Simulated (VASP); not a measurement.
# HfO2 (Fm-3m) in VASP: settings compared

Aim: see how the results for HfO2 move with the level of theory and the settings. Levels: PBEsol, LDA. Tasks: relaxation of cell and atoms.

Program: VASP 6.6.1. These are calculated values, not measurements. Logs are shortened: lines on timing, memory, paths and dates and some standing lists are left out, and cuts for length are marked.

## Step 1: The structure

It takes space group Fm-3m (No. 225, cubic). Conventional cell: a = 5.032 Å, b = 5.032 Å, c = 5.032 Å, α = 90.00°, β = 90.00°, γ = 90.00°. Hf (site symmetry m-3m) is surrounded by 8 O at 2.18 Å. O (site symmetry -43m) is surrounded by 4 Hf at 2.18 Å.

Measurements of this composition are mostly on another form, of space group No. 14.

## Step 2: Relaxation of cell and atoms, PBEsol

INCAR reads:

```
SYSTEM = HfO2
PREC = Accurate
ENCUT = 600
EDIFF = 1E-7
ISMEAR = 0
SIGMA = 0.02
LREAL = .False.
LASPH = .True.
NELM = 60
ALGO = Fast
ISIF = 3
LWAVE = .False.
LCHARG = .False.
GGA = PS
IBRION = 2
NSW = 90
EDIFFG = -0.005
```

KPOINTS reads:

```
regular mesh
0
Gamma
  8 8 8
  0 0 0
```

POSCAR reads:

```
HfO2
1.0
    0.0000000000      2.5160796100      2.5160796100
    2.5160796100      0.0000000000      2.5160796100
    2.5160796100      2.5160796100      0.0000000000
Hf O
1 2
Direct
    0.0000000000      0.0000000000      0.0000000000
    0.7500000000      0.7500000000      0.7500000000
    0.2500000000      0.2500000000      0.2500000000
```

Potentials or basis: VASP PAW PBE potentials, release 64 (Hf_pv, O).

Started as:

```bash
$ cat potpaw_PBE.64/Hf_pv/POTCAR potpaw_PBE.64/O/POTCAR > POTCAR
$ mpirun -np 1 vasp_std > vasp.out
```

OUTCAR:

```text
SYSTEM = HfO2
   PREC = Accurate
   ENCUT = 600
   EDIFF = 1E-7
   ISMEAR = 0
   LREAL = .False.
   LASPH = .True.
   NELM = 60
   ISIF = 3
   GGA = PS
   IBRION = 2
   NSW = 90
   EDIFFG = -0.005

 ion  position               nearest neighbor table
   1  0.000  0.000  0.000-   2 2.18   2 2.18   2 2.18   2 2.18   3 2.18   3 2.18   3 2.18   3 2.18

   2  0.750  0.750  0.750-   1 2.18   1 2.18   1 2.18   1 2.18
   3  0.250  0.250  0.250-   1 2.18   1 2.18   1 2.18   1 2.18

  LATTYP: Found a face centered cubic cell.
 ALAT       =     5.0321592200

  Lattice vectors:

 A1 = (   0.0000000000,   2.5160796100,   2.5160796100)
 A2 = (   2.5160796100,   0.0000000000,   2.5160796100)
 A3 = (   2.5160796100,   2.5160796100,   0.0000000000)

Analysis of symmetry for initial positions (statically):
=====================================================================
 Subroutine PRICEL returns:
 Original cell was already a primitive cell.

 Routine SETGRP: Setting up the symmetry group for a
 face centered cubic supercell.

 Subroutine GETGRP returns: Found 48 space group operations
 (whereof 48 operations were pure point group operations)
 out of a pool of 48 trial point group operations.

The static configuration has the point symmetry O_h .

Analysis of symmetry for dynamics (positions and initial velocities):
=====================================================================
 Subroutine PRICEL returns:
 Original cell was already a primitive cell.

 Routine SETGRP: Setting up the symmetry group for a
 face centered cubic supercell.

 Subroutine GETGRP returns: Found 48 space group operations
 (whereof 48 operations were pure point group operations)
 out of a pool of 48 trial point group operations.

The dynamic configuration has the point symmetry O_h .

 Subroutine INISYM returns: Found 48 space group operations
 (whereof 48 operations are pure point group operations),
 and found     1 'primitive' translations

----------------------------------------------------------------------------------------

                                     Primitive cell

  volume of cell :      31.8569

  direct lattice vectors                    reciprocal lattice vectors
     0.000000000  2.516079610  2.516079610    -0.198721852  0.198721852  0.198721852
     2.516079610  0.000000000  2.516079610     0.198721852 -0.198721852  0.198721852
     2.516079610  2.516079610  0.000000000     0.198721852  0.198721852 -0.198721852

  length of vectors
[... 109 lines left out ...]
   GGA     = PS    functional components
   LHFCALC =     F    Hartree Fock is set to
   AEXX    =    0.0000 exact exchange contribution
   IVDW    =     0    specifies the selected vdW correction
   LEPSILON=     F    determine dielectric tensor
   LRPA    =     F    only Hartree local field effects (RPA)
 conjugate gradient relaxation of ions
 non-spin polarized calculation
 RMM-DIIS sequential band-by-band and
 Gauss-broadening in eV      SIGMA  =   0.02
  energy-cutoff  :      600.00
  volume of cell :       31.86
 maximum number of plane-waves:      1090
   NGX = 15   NGY = 15   NGZ = 15

--------------------------------------- Ionic step        1  -------------------------------------------

 number of electron      21.9999995 magnetization

 Free energy of the ion-electron system (eV)
  ---------------------------------------------------
  ext. energy  EPLUGINS =         0.00000000
  ---------------------------------------------------
  free energy    TOTEN  =       -31.64081801 eV

  energy without entropy =      -31.64081801  energy(sigma->0) =      -31.64081801

------------------------ aborting loop because EDIFF is reached ----------------------------------------

  FORCE on cell =-STRESS in cart. coord.  units (eV):
  Direction    XX          YY          ZZ          XY          YZ          ZX
  --------------------------------------------------------------------------------------
  -------------------------------------------------------------------------------------
  Total       -0.4237333     -0.4237333     -0.4237333      0.0000000      0.0000000     -0.0000000
  in kB      -21.3108142    -21.3108142    -21.3108142      0.0000000      0.0000000     -0.0000000
  external PRESSURE =     -21.3108142 kB  Pullay stress =       0.0000000 kB
[... 61 lines left out ...]
--------------------------------------- Ionic step        3  -------------------------------------------

 number of electron      21.9999997 magnetization

 Free energy of the ion-electron system (eV)
  ---------------------------------------------------
  ext. energy  EPLUGINS =         0.00000000
  ---------------------------------------------------
  free energy    TOTEN  =       -31.64252547 eV

  energy without entropy =      -31.64252547  energy(sigma->0) =      -31.64252547

 E-fermi :   4.5531     XC(G=0): -12.2681

 val. band max:        4.3945218659   @ k =   0.5000   0.5000   0.0000
 cond. band min:       8.1440096082   @ k =   0.5000   0.5000   0.0000
 fundamental gap:      3.7494877423
 Fermi energy:         4.5531487723

 k-point     1 :       0.0000    0.0000    0.0000
  band No.  band energies     occupation
      1     -25.0959      2.00000
      2     -25.0959      2.00000
      3     -25.0959      2.00000
      4     -14.4871      2.00000
      5     -11.2313      2.00000
      6      -1.1986      2.00000
      7      -1.1986      2.00000
      8      -1.1986      2.00000
      9       3.7630      2.00000
     10       3.7630      2.00000
     11       3.7630      2.00000
     12       8.2425      0.00000
     13       8.2425      0.00000
     14      10.2840      0.00000
[... 401 lines left out ...]
      2     -25.3005      2.00000
      3     -25.1866      2.00000
      4     -12.7780      2.00000
      5     -12.1503      2.00000
      6      -0.6588      2.00000
      7      -0.2576      2.00000
      8       0.7154      2.00000
      9       2.0945      2.00000
     10       2.9794      2.00000
     11       3.1069      2.00000
     12       9.0069      0.00000
     13       9.4539      0.00000
     14      11.6358      0.00000
     15      12.7119      0.00000

 [... further k-points ...]

------------------------ aborting loop because EDIFF is reached ----------------------------------------

  FORCE on cell =-STRESS in cart. coord.  units (eV):
  Direction    XX          YY          ZZ          XY          YZ          ZX
  --------------------------------------------------------------------------------------
  -------------------------------------------------------------------------------------
  Total        0.0008648      0.0008648      0.0008648      0.0000000      0.0000000      0.0000000
  in kB        0.0438412      0.0438412      0.0438412      0.0000000      0.0000000      0.0000000
  external PRESSURE =       0.0438412 kB  Pullay stress =       0.0000000 kB
[... 18 lines left out ...]
  FREE ENERGIE OF THE ION-ELECTRON SYSTEM (eV)
  ---------------------------------------------------
  free  energy   TOTEN  =       -31.6425254728 eV

  energy  without entropy=      -31.6425254728  energy(sigma->0) =      -31.64252547

 reached required accuracy - stopping structural energy minimisation
```

OSZICAR:

```text
N       E                     dE             d eps       ncg     rms          rms(c)
DAV:   1     0.109720010193E+03    0.10972E+03   -0.14109E+04   870   0.163E+03
DAV:   2    -0.329548300373E+02   -0.14267E+03   -0.13883E+03  1131   0.342E+02
DAV:   3    -0.368399001400E+02   -0.38851E+01   -0.38820E+01  1115   0.558E+01
[... 41 lines left out ...]
RMM:   6    -0.316425340827E+02   -0.14033E-06   -0.29254E-05   905   0.428E-02    0.112E-01
RMM:   7    -0.316425328196E+02    0.12632E-05   -0.68974E-05   877   0.534E-02    0.953E-02
RMM:   8    -0.316425257838E+02    0.70358E-05   -0.95587E-06   870   0.257E-02    0.665E-02
RMM:   9    -0.316425255070E+02    0.27679E-06   -0.15096E-06   820   0.826E-03    0.562E-02
RMM:  10    -0.316425254728E+02    0.34227E-07   -0.20159E-07   579   0.313E-03
   3 F= -.31642525E+02 E0= -.31642525E+02  d E =-.170746E-02
```

It took 33 s on 1 thread of Intel Xeon 6975P-C (Granite Rapids), shared host; peak memory 0.17 GiB.

What came out:

- Free energy: -31.6425 eV
- Relaxed volume: 10.53 Å³/atom
- Relaxed cell: a = 3.549 Å, b = 3.549 Å, c = 3.549 Å, α = 60.00°, β = 60.00°, γ = 60.00°
- Space group after relaxing (to 0.05 Å): Fm-3m (No. 225)
- Energy gained by relaxing: 0.6 meV/atom
- Ionic steps: 3
- Pressure after relaxing: 0.0 GPa
- Band gap on the k mesh: 3.75 eV, direct

Step by step:
```csv
step,energy change (eV),largest force (eV/Å),pressure (GPa),volume (Å³)
1,0.0000,0.0000,-2.13,31.86
2,0.0025,0.0000,3.49,31.21
3,-0.0017,0.0000,0.00,31.60
```

Final structure:
```yaml
crystal:
  lattice:
    - [0.00000, 2.50939, 2.50939]
    - [2.50939, 0.00000, 2.50939]
    - [2.50939, 2.50939, 0.00000]
  atoms:
    - { symbol: Hf, position: [0.00000, 0.00000, 0.00000] }
    - { symbol: O, position: [0.75000, 0.75000, 0.75000] }
    - { symbol: O, position: [0.25000, 0.25000, 0.25000] }
```

Caveat: the PAW data sets were made with another functional, which shifts forces and pressure a little; spin-orbit coupling is left out, which moves the levels of the heavy elements. A k mesh can miss the band edges.

## Step 3: Relaxation of cell and atoms, LDA

INCAR: that of step 2 with these lines changed.

```diff
@@ -13,3 +13,2 @@
 LCHARG = .False.
-GGA = PS
 IBRION = 2
```

KPOINTS is that of step 2.

POSCAR is that of step 2.

Potentials or basis: VASP PAW LDA potentials, release 64 (Hf_pv, O).

Started as:

```bash
$ cat potpaw_LDA.64/Hf_pv/POTCAR potpaw_LDA.64/O/POTCAR > POTCAR
$ mpirun -np 1 vasp_std > vasp.out
```

Wall time 32 s (1 thread of Intel Xeon 6975P-C (Granite Rapids), shared host); peak memory 0.16 GiB.

Results (log left out):

```yaml
Free_energy: -33.0803 eV
Relaxed_volume: 10.29 Å³/atom
Relaxed_cell: a = 3.521 Å, b = 3.521 Å, c = 3.521 Å, α = 60.00°, β = 60.00°, γ = 60.00°
Space_group_after_relaxing_to_0.05_Å: Fm-3m (No. 225)
Energy_gained_by_relaxing: 8.8 meV/atom
Ionic_steps: 4
Pressure_after_relaxing: 0.0 GPa
Band_gap_on_the_k_mesh: 3.74 eV, direct
```

Step by step:
```csv
step,energy change (eV),largest force (eV/Å),pressure (GPa),volume (Å³)
1,0.0000,0.0000,-8.44,31.86
2,0.0485,0.0000,16.42,29.35
3,-0.0265,0.0000,-0.14,30.89
4,-0.0265,0.0000,0.04,30.87
```

Final structure:
```xyz
3
Lattice="0.0000 2.4899 2.4899 2.4899 0.0000 2.4899 2.4899 2.4899 0.0000" Properties=species:S:1:pos:R:3 pbc="T T T"
Hf    2.4899    4.9799    2.4899
O     3.7349    3.7349    3.7349
O     1.2450    1.2450    1.2450
```

Levels at points of the mesh, in eV from the valence-band top:
| k point | band 7 | band 8 | band 9 | band 10 | band 11 | band 12 | band 13 | band 14 | band 15 |
| --- | --- | --- | --- | --- | --- | --- | --- | --- | --- |
| (0.00, 0.00, 0.00) | -5.75 | -5.75 | -0.64 | -0.64 | -0.64 | 3.81 | 3.81 | 6.12 | 11.06 |
| (0.50, 0.00, 0.00) | -4.66 | -3.15 | -2.88 | -1.90 | -1.90 | 4.62 | 4.62 | 7.46 | 8.97 |
| (0.50, 0.50, 0.00) | -3.60 | -3.60 | -1.65 | -1.65 | 0.00 | 3.74 | 5.61 | 7.10 | 8.57 |

Caveat: spin-orbit coupling is left out, which moves the levels of the heavy elements. A k mesh can miss the band edges.
